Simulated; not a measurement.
The system is VSe2.

```
Se V
1.0
     3.35500    0.00000    0.00000
    -1.67750    2.90552    0.00000
     0.00000    0.00000    6.13400
Se V
2 1
Direct
  0.66667 0.33333 0.75000
  0.33333 0.66667 0.25000
  0.00000 0.00000 0.00000
```

| Quantity | Value |
| --- | --- |
| Program | unnamed code |
| Task | relaxation of cell and atoms |
| Functional | PBEsol |
| Potentials or basis | built-in PAW |
| Cutoff | 420 eV (not typed: the program's choice for these potentials) |
| k mesh | 9 × 9 × 5 |
| Occupations | fermi-dirac, width 0.05 eV |
| Spin | collinear spin, ferromagnetic start |
| Starting moments | [0.0, 0.0, 2.0] μB |
| Hubbard terms | V d U = 5 eV |

At the start: volume 19.93 Å³/atom.

Problem. How do energy, volume and symmetry change on relaxing?

Solution. It ends after 11 steps and the volume is 21.51 Å³/atom (+7.9 %); space group P-3m1 (No. 164, to 0.05 Å); moment 1.56 μB per cell.

The path:
```tsv
step	energy change (eV)	largest force (eV/Å)	volume (Å³)
1	0.0000	0.9998	59.79
2	-0.1679	0.0447	65.51
3	-0.1703	0.0472	64.72
4	-0.1738	0.0868	64.44
5	-0.1768	0.0009	64.45
6	-0.1768	0.0040	64.41
7	-0.1791	0.0035	64.41
8	-0.1791	0.0131	64.62
9	-0.1792	0.0001	64.52
10	-0.1792	0.0001	64.52
11	-0.1792	0.0001	64.52
```

Final structure:
```cif
data_structure
_symmetry_space_group_name_H-M 'P 1'
_symmetry_Int_Tables_number 1
_cell_length_a 3.5741
_cell_length_b 3.5741
_cell_length_c 5.8322
_cell_angle_alpha 90.000
_cell_angle_beta 90.000
_cell_angle_gamma 120.000
_cell_volume 64.52
loop_
_atom_site_label
_atom_site_type_symbol
_atom_site_fract_x
_atom_site_fract_y
_atom_site_fract_z
_atom_site_occupancy
Se1 Se 0.66667 0.33333 0.74141 1
Se2 Se 0.33333 0.66667 0.25859 1
V1 V 0.00000 0.00000 0.00000 1
```

Caveat: the magnetic or orbital state may not be the lowest; the plane-wave basis is chosen anew once the cell has moved, so the energies of steps on either side of that aren't comparable; this functional lacks dispersion, which binds the layers, so the pressure and a relaxed spacing across them are unreliable; the PAW data sets come from PBE, with cores solved anew for the run's functional, which leaves a small shift of forces and pressure.

Time and hardware: the PBEsol+U cell relaxation behind this (3 atoms in its input) needed 6.8 min of wall time on 2 threads of Arm Neoverse V2, with a peak memory of 2.1 GiB. Command: `dft run input.yaml --threads 2 --pin off --max-ram 5632MiB --backend cpu --events-out ev --progress --plain --runs-dir out`. The host was shared, and the program was a development build.
